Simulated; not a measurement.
Crystal: TiRu.

```
CELL_PARAMETERS angstrom
3.06700 0.00000 0.00000
0.00000 3.06700 0.00000
0.00000 0.00000 3.06700
ATOMIC_POSITIONS crystal
Ru 0.00000 0.00000 0.00000
Ti 0.50000 0.50000 0.50000
```

Base run:

| Item | Value |
| --- | --- |
| Program | unnamed code |
| Functional | r2SCAN50 |
| Potentials or basis | built-in PAW |
| Cutoff | 500 eV (not typed: the program's choice for these potentials) |
| k mesh | 5 × 5 × 5 |
| Occupations | fermi-dirac, width 0.05 eV |
| Spin | no spin polarisation |

Its results: band gap on the k mesh 2.47 eV, indirect (least direct gap 3.66 eV); pressure -6.8 GPa.

Question: The run is repeated on the same cell with these changes: functional from r2SCAN50 to PBEsol0; cutoff from 500 eV (not typed: the program's choice for these potentials) to 420 eV (not typed: the program's choice for these potentials). What comes out?

Answer: Band gap on the k mesh 0.73 eV, indirect (least direct gap 1.58 eV); pressure -7.0 GPa.

Caveats: odd divisions of the mesh miss points on the zone boundary, where band edges often lie, so the gap on the mesh can be too wide; the PAW data sets come from PBE, with cores solved anew for the run's functional, which leaves a small shift of forces and pressure; the thresholds are loose for stress.

A k mesh can miss the band edges.

Wall times with 2 atoms in the input: r2SCAN50 single point, 22 s on one NVIDIA H100 GPU, with 2 threads of AMD EPYC 7R13 (Zen 3); PBEsol0 single point, 48 s on 2 threads of AMD EPYC (Zen 3). This isn't a like-for-like benchmark. The hosts were shared, and the program was a development build.
